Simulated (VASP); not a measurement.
# YN (Fm-3m) in VASP: single point with PBE

Aim: the single point of YN with PBE.

Everything below comes from runs of VASP 6.6.1. Logs are shortened: lines on timing, memory, paths and dates and some standing lists are left out, and cuts for length are marked.

## (1) The cell of the first run

It takes space group Fm-3m (No. 225, cubic). The conventional cell has a = 4.906 Å, b = 4.906 Å, c = 4.906 Å, α = 90.00°, β = 90.00°, γ = 90.00°. Y (site symmetry m-3m) is surrounded by 6 N at 2.45 Å. N (site symmetry m-3m) has 6 Y at 2.45 Å as nearest neighbours.

The cell comes from a database or a generator and needn't be the stable form of this composition.

## (2) Single point, PBE (the perfect crystal in a cell of 32 atoms)

Input file INCAR:

```
PREC = Accurate
ENCUT = 520
EDIFF = 1E-6
ISMEAR = 0
SIGMA = 0.05
LREAL = Auto
LASPH = True
NELM = 100
ALGO = Normal
ISIF = 2
LWAVE = False
LCHARG = False
GGA = PE
NBANDS = 150
```

Input file KPOINTS:

```
regular mesh
0
Gamma
  3 3 3
```

Input file POSCAR:

```
YN
1.0
    4.9057843620     -4.9057843620     -4.9057843620
   -4.9057843620     -4.9057843620      4.9057843620
   -4.9057843620      4.9057843620     -4.9057843620
Y N
16 16
Direct
    0.2500000000      0.2500000000      0.5000000000
    0.2500000000      0.5000000000      0.2500000000
    0.2500000000      0.7500000000      0.0000000000
    0.0000000000      0.2500000000      0.7500000000
    0.2500000000      0.0000000000      0.7500000000
    0.0000000000      0.5000000000      0.5000000000
    0.0000000000      0.7500000000      0.2500000000
    0.7500000000      0.2500000000      0.0000000000
    1.0000000000      1.0000000000      1.0000000000
    0.7500000000      0.5000000000      0.7500000000
    0.7500000000      0.7500000000      0.5000000000
    0.5000000000      0.2500000000      0.2500000000
    0.7500000000      0.0000000000      0.2500000000
    0.5000000000      0.5000000000      0.0000000000
    0.5000000000      0.7500000000      0.7500000000
    0.5000000000      0.0000000000      0.5000000000
    0.2500000000      0.5000000000      0.7500000000
    0.2500000000      0.7500000000      0.5000000000
    0.2500000000      0.0000000000      0.2500000000
    0.0000000000      0.5000000000      0.0000000000
    0.2500000000      0.2500000000      0.0000000000
    0.0000000000      0.7500000000      0.7500000000
    0.0000000000      0.0000000000      0.5000000000
    0.7500000000      0.5000000000      0.2500000000
    0.0000000000      0.2500000000      0.2500000000
    0.7500000000      0.7500000000      0.0000000000
    0.7500000000      0.0000000000      0.7500000000
    0.5000000000      0.5000000000      0.5000000000
    0.7500000000      0.2500000000      0.5000000000
    0.5000000000      0.7500000000      0.2500000000
    0.5000000000      0.0000000000      0.0000000000
    0.5000000000      0.2500000000      0.7500000000
```

Potentials or basis: VASP PAW PBE potentials, release 64 (Y_sv, N).

On the command line:

```sh
$ cat potpaw_PBE.64/Y_sv/POTCAR potpaw_PBE.64/N/POTCAR > POTCAR
$ mpirun -np 1 vasp_std > vasp.out
```

OUTCAR:

```text
PREC = Accurate
   ENCUT = 520
   EDIFF = 1E-6
   ISMEAR = 0
   LREAL = Auto
   LASPH = True
   NELM = 100
   ISIF = 2
   GGA = PE

 ion  position               nearest neighbor table
   1  0.250  0.250  0.500-  17 2.45  19 2.45  23 2.45  25 2.45  28 2.45  32 2.45  14 3.47  15 3.47
                            16 3.47   2 3.47   4 3.47   5 3.47   6 3.47  10 3.47  12 3.47   9 3.47
   2  0.250  0.500  0.250-  18 2.45  20 2.45  21 2.45  25 2.45  28 2.45  30 2.45  14 3.47  15 3.47
                            16 3.47   1 3.47   3 3.47   6 3.47   7 3.47  11 3.47  12 3.47   4 3.47
   3  0.250  0.750  0.000-  17 2.45  19 2.45  20 2.45  22 2.45  30 2.45  31 2.45  14 3.47  15 3.47
                            16 3.47   2 3.47   5 3.47   7 3.47   9 3.47  12 3.47  13 3.47   6 3.47
   4  0.000  0.250  0.750-  17 2.45  20 2.45  21 2.45  23 2.45  27 2.45  29 2.45   9 3.47  10 3.47
                            14 3.47   1 3.47   2 3.47   3 3.47   5 3.47   6 3.47   8 3.47  13 3.47
   5  0.250  0.000  0.750-  18 2.45  21 2.45  22 2.45  23 2.45  31 2.45  32 2.45  14 3.47  15 3.47
                            16 3.47   1 3.47   3 3.47   4 3.47   8 3.47   9 3.47  12 3.47   7 3.47
   6  0.000  0.500  0.500-  17 2.45  18 2.45  22 2.45  24 2.45  25 2.45  29 2.45  10 3.47  11 3.47
                            15 3.47   1 3.47   2 3.47   3 3.47   4 3.47   5 3.47   7 3.47   8 3.47
   7  0.000  0.750  0.250-  18 2.45  19 2.45  20 2.45  23 2.45  24 2.45  26 2.45  11 3.47  13 3.47
                            16 3.47   1 3.47   2 3.47   3 3.47   5 3.47   6 3.47   9 3.47  10 3.47
   8  0.750  0.250  0.000-  20 2.45  24 2.45  25 2.45  27 2.45  31 2.45  32 2.45  12 3.47  13 3.47
                            14 3.47   2 3.47   4 3.47   6 3.47   7 3.47   9 3.47  10 3.47  16 3.47
   9  0.000  0.000  0.000-  19 2.45  21 2.45  22 2.45  25 2.45  26 2.45  27 2.45   8 3.47  12 3.47
[... 17 lines left out ...]
  19  0.250  0.000  0.250-   1 2.45   3 2.45   7 2.45   9 2.45  12 2.45  16 2.45
  20  0.000  0.500  0.000-   2 2.45   3 2.45   4 2.45   7 2.45   8 2.45  10 2.45
  21  0.250  0.250  0.000-   2 2.45   4 2.45   5 2.45   9 2.45  12 2.45  14 2.45
  22  0.000  0.750  0.750-   3 2.45   5 2.45   6 2.45   9 2.45  10 2.45  11 2.45
[... 8 lines left out ...]
  31  0.500  0.000  0.000-   3 2.45   5 2.45   8 2.45  12 2.45  13 2.45  15 2.45
  32  0.500  0.250  0.750-   1 2.45   5 2.45   8 2.45  10 2.45  14 2.45  16 2.45

  LATTYP: Found a body centered cubic cell.
 ALAT       =     9.8115687240

  Lattice vectors:

 A1 = (   4.9057843620,  -4.9057843620,  -4.9057843620)
 A2 = (  -4.9057843620,  -4.9057843620,   4.9057843620)
 A3 = (  -4.9057843620,   4.9057843620,  -4.9057843620)

Analysis of symmetry for initial positions (statically):
=====================================================================
 Subroutine PRICEL returns following result:

  LATTYP: Found a face centered cubic cell.
 ALAT       =     4.9057843620

  Lattice vectors:

 A1 = (  -2.4528921810,   0.0000000000,   2.4528921810)
 A2 = (  -0.0000000000,   2.4528921810,   2.4528921810)
[... 130 lines left out ...]
   EFERMI_NEDOS =   21; number of points for ismear=-14 and -15
   IALGO  =     38    algorithm
   IMIX   =      4    mixing-type and parameters
     AMIX     =   0.40;   BMIX     =  1.00
     AMIX_MAG =   1.60;   BMIX_MAG =  1.00
  volume/ion in A,a.u.               =      14.76        99.59
  Fermi-wavevector in a.u.,A,eV,Ry     =   1.334831  2.522465 24.242514  1.781774
  Thomas-Fermi vector in A             =   2.463582
   LORBIT       =      0    0 simple, 1 ext, 2 COOP (PROOUT), +10 PAW based schemes
   GGA     = PE    functional components
   LHFCALC =     F    Hartree Fock is set to
   AEXX    =    0.0000 exact exchange contribution
   IVDW    =     0    specifies the selected vdW correction
   LEPSILON=     F    determine dielectric tensor
   LRPA    =     F    only Hartree local field effects (RPA)
 non-spin polarized calculation
 Gauss-broadening in eV      SIGMA  =   0.05
  energy-cutoff  :      520.00
  volume of cell :      472.26
 maximum number of plane-waves:     12736
   NGX = 31   NGY = 31   NGZ = 31

 number of electron     256.0000008 magnetization

 Free energy of the ion-electron system (eV)
  ---------------------------------------------------
  ext. energy  EPLUGINS =         0.00000000
  ---------------------------------------------------
  free energy    TOTEN  =      -291.65938709 eV

  energy without entropy =     -291.65929798  energy(sigma->0) =     -291.65934254

 E-fermi :   4.1948     XC(G=0): -11.1965

 val. band max:        4.0916759677   @ k =   0.0000   0.0000   0.0000
 cond. band min:       4.2979153623   @ k =   0.0000   0.0000   0.0000
 fundamental gap:      0.2062393947
 Fermi energy:         4.1947956157

 k-point     1 :       0.0000    0.0000    0.0000
  band No.  band energies     occupation
      1     -36.7846      2.00000
      2     -36.6714      2.00000
      3     -36.6714      2.00000
      4     -36.6714      2.00000
      5     -36.6714      2.00000
      6     -36.6714      2.00000
[... 561 lines left out ...]
    139       8.1485      0.00000
    140       8.1485      0.00000
 [bands above 140 left out]

------------------------ aborting loop because EDIFF is reached ----------------------------------------

  FORCE on cell =-STRESS in cart. coord.  units (eV):
  Direction    XX          YY          ZZ          XY          YZ          ZX
  --------------------------------------------------------------------------------------
  -------------------------------------------------------------------------------------
  Total       -0.4416028     -0.4416028     -0.4416028     -0.0000000      0.0000000      0.0000000
  in kB       -1.4981562     -1.4981562     -1.4981562     -0.0000000      0.0000000      0.0000000
  external PRESSURE =      -1.4981562 kB  Pullay stress =       0.0000000 kB

 VOLUME and BASIS-vectors are now :
 -----------------------------------------------------------------------------
  energy-cutoff  :      520.00
  volume of cell :      472.26
      direct lattice vectors                 reciprocal lattice vectors
     4.905784362 -4.905784362 -4.905784362     0.000000000 -0.101920501 -0.101920501
    -4.905784362 -4.905784362  4.905784362    -0.101920501 -0.101920501  0.000000000
    -4.905784362  4.905784362 -4.905784362    -0.101920501  0.000000000 -0.101920501

 POSITION                                       TOTAL-FORCE (eV/Angst)
 -----------------------------------------------------------------------------------
     -2.45289      0.00000     -2.45289         0.000000      0.000000     -0.000000
     -2.45289     -2.45289      0.00000         0.000000      0.000000      0.000000
     -2.45289     -4.90578      2.45289        -0.000000     -0.000000     -0.000000
     -4.90578      2.45289     -2.45289        -0.000000     -0.000000      0.000000
     -2.45289      2.45289     -4.90578         0.000000     -0.000000      0.000000
     -4.90578      0.00000      0.00000         0.000000     -0.000000     -0.000000
[... 24 lines left out ...]
      2.45289     -2.45289     -2.45289        -0.000000     -0.000000      0.000000
     -2.45289      0.00000     -4.90578        -0.000000      0.000000     -0.000000
 -----------------------------------------------------------------------------------
    total drift:                               -0.000000      0.000000     -0.000000

  FREE ENERGIE OF THE ION-ELECTRON SYSTEM (eV)
  ---------------------------------------------------
  free  energy   TOTEN  =      -291.6593870914 eV

  energy  without entropy=     -291.6592979822  energy(sigma->0) =     -291.65934254
```

stdout:

```text
POSCAR found type information on POSCAR Y N
 POSCAR found :  2 types and      32 ions
 scaLAPACK will be used
 LDA part: xc-table for (Slater+PW92), standard interpolation
 POSCAR, INCAR and KPOINTS ok, starting setup
 FFT: planning ... GRIDC
 FFT: planning ... GRID_SOFT
 FFT: planning ... GRID
 WAVECAR not read
 entering main loop
```

Wall time 14 min (1 thread of Intel Xeon Platinum 8488C (Sapphire Rapids), shared host); peak memory 0.67 GiB.

What came out:

```
Free energy            : -291.6594 eV
Pressure               : -0.1 GPa
Band gap on the k mesh : 0.21 eV
```

Levels at points of the mesh, in eV from the valence-band top:
| k point | band 126 | band 127 | band 128 | band 129 | band 130 | band 131 |
| --- | --- | --- | --- | --- | --- | --- |
| (0.00, 0.00, 0.00) | 0.00 | 0.00 | 0.00 | 0.21 | 0.21 | 0.21 |
